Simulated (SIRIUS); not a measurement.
SnS2:

```xyz
6
Lattice="3.6758 0.0000 0.0000 -1.8379 3.1834 0.0000 0.0000 0.0000 12.3389" Properties=species:S:1:pos:R:3 pbc="T T T"
Sn    1.8379    1.0611    1.5425
Sn    0.0000    2.1223    7.7120
S     0.0000    0.0000    6.2508
S     0.0000    0.0000    0.0813
S     0.0000    2.1223    3.0034
S     1.8379    1.0611    9.1728
```

Measurements of this composition are mostly on another form, of space group No. 164.

Base run:

| Property | Result |
| --- | --- |
| Program | SIRIUS 7.12.0 |
| Functional | PBEsol |
| Potentials or basis | all-electron FP-LAPW |
| Cutoff | 161 eV |
| Basis | apw+lo standard |
| k mesh | 8 × 8 × 3 |
| Occupations | fermi-dirac, width 0.05 eV |
| Spin | no spin polarisation |

Its results: band gap on the k mesh 1.32 eV, indirect (least direct gap 1.55 eV); largest force 0.049 eV/Å.

Q: The run is repeated on the same cell with these changes: functional from PBEsol to LDA. What comes out?

A: Band gap on the k mesh 1.22 eV, indirect (least direct gap 1.44 eV); largest force 0.066 eV/Å.

Caveats: spin-orbit coupling is left out, which moves the levels of the heavy elements.

Wall-clock times with 6 atoms in the input: LDA band structure, 7.8 min; PBEsol band structure, 7.9 min. They ran on one thread of Arm Neoverse V2. The times give a sense of scale, and aren't a controlled comparison. The hosts were shared with other jobs.
